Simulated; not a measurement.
**TiSi: a faulty run and its cure**

The input below was meant for crystalline TiSi, with PBE, plane waves and PAW.

```yaml
crystal:
  lattice:
    - [3.798949, 0.0, 0.0]
    - [0.0, 1.806697, 2.139481]
    - [0.0, -1.806697, 2.139481]
  atoms:
    - { symbol: Ti, position: [0.0, 0.044836, 0.044836] }
    - { symbol: Si, position: [0.5, 0.556664, 0.556664] }
basis:
  ecutwfc: 420
kpoints:
  mp_grid: { grid: [12, 16, 16] }
hamiltonian:
  xc: gga
scf:
  occupations: { method: gaussian, width: 0.1 }
output:
  forces: true
  stress: true
  eigenvalues: true
```

Command:

```bash
dft run input.yaml --threads 1 --pin off --max-ram 2560MiB --backend cpu --events-out ev --progress --plain --runs-dir out
```

From the log:

```text
Error: YAML parse error: error: line 14 column 7: hamiltonian.xc: unknown variant `gga`, expected one of `lda`, `lda-pw`, `pw92`, `pbe`, `pbesol`, `rpbe`, `revpbe`, `blyp`, `pbe0`, `revpbe0`, `b3lyp`, `b3lyp5`, `hse06`, `wpbeh`, `hiss`, `lc_wpbe`, `cam_b3lyp`, `hf`, `r2scan`, `r2scanh`, `r2scan0`, `r2scan50`
  --> <input>:14:7
   |
12 |   mp_grid: { grid: [12, 16, 16] }
13 | hamiltonian:
14 |   xc: gga
   |       ^ hamiltonian.xc: unknown variant `gga`, expected one of `lda`, `lda-pw`, `pw92`, `pbe`, `pbesol`, `rpbe`, `revpbe`, `blyp`, `pbe0`, `revpbe0`, `b3lyp`, `b3lyp5`, `hse06`, `wpbeh`, `hiss`, `lc_wpbe`, `cam_b3lyp`, `hf`, `r2scan`, `r2scanh`, `r2scan0`, `r2scan50`
15 | scf:
16 |   occupations: { method: gaussian, width: 0.1 }
   |
```

**Question.** Why did this happen?

**Answer.** The fault is a functional's name that the program doesn't know. The name isn't in the program's list. The cure is a listed name.

Fix:

```diff
 hamiltonian:
-  xc: gga
+  xc: pbe
```

With the mended input the run converges and gives a pressure of -0.10 GPa, a largest force of 0.039 eV/Å, no gap.

The mended run took 22 s on 1 thread of Arm Neoverse V1, with other jobs on the host, peak memory 0.48 GiB.